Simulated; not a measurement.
## CaMg: a sublattice moved along a line

These are results of DFT LDA, scalar-relativistic, plane waves, PAW, not measurements. Cutoff 420 eV, Γ-centred 12×12×12 k-points, Gaussian smearing of 0.15 eV. No spin polarisation. Energies are free energies at this smearing, counted from the undisturbed cell; pressure is positive in compression.

The starting cell (as given, not relaxed at this level; it stands at -2.0 GPa, and it needn't be the usual structure):

```yaml
crystal:
  lattice:
    - [3.96614, 0.00000, 0.00000]
    - [0.00000, 3.96614, 0.00000]
    - [0.00000, 0.00000, 3.96614]
  atoms:
    - { symbol: Ca, position: [0.00000, 0.00000, 0.00000] }
    - { symbol: Mg, position: [0.50000, 0.50000, 0.50000] }
```

Every Ca atom is moved by x along the Cartesian unit vector (-0.577, -0.577, -0.577); the cell and all other atoms stay fixed. The cell is metallic on the mesh throughout.

```tsv
x (Å)	ΔE (meV/cell)	force along x on the moved atoms (eV/Å)	pressure (GPa)
-0.2000	39.9	0.41	-1.8
-0.1000	9.9	0.20	-2.0
0.0000	0.0	0.00	-2.0
0.0500	?	-0.10	?
0.0750	5.5	?	?
0.1250	15.4	-0.25	-1.9
0.1500	22.3	-0.30	-1.9
0.1750	30.5	-0.35	-1.8
```

By symmetry 0.2000 repeats -0.2000, -0.1500 repeats 0.1500, 0.1000 repeats -0.1000, -0.0500 repeats 0.0500 in energy; the slope of the energy along the path changes sign there.

Question: Give the withheld values.

Answer: ΔE (meV/cell) at x (Å) = 0.0500: 2.5; pressure (GPa) at x (Å) = 0.0500: -2.0; force along x on the moved atoms (eV/Å) at x (Å) = 0.0750: -0.15; pressure (GPa) at x (Å) = 0.0750: -2.0.

Run times: 7 of the runs behind this (LDA single point; inputs of 2 atoms) took 1.9 to 6.9 s of wall time each (median 6.8 s), on one thread (processor not recorded). The program was a development build.
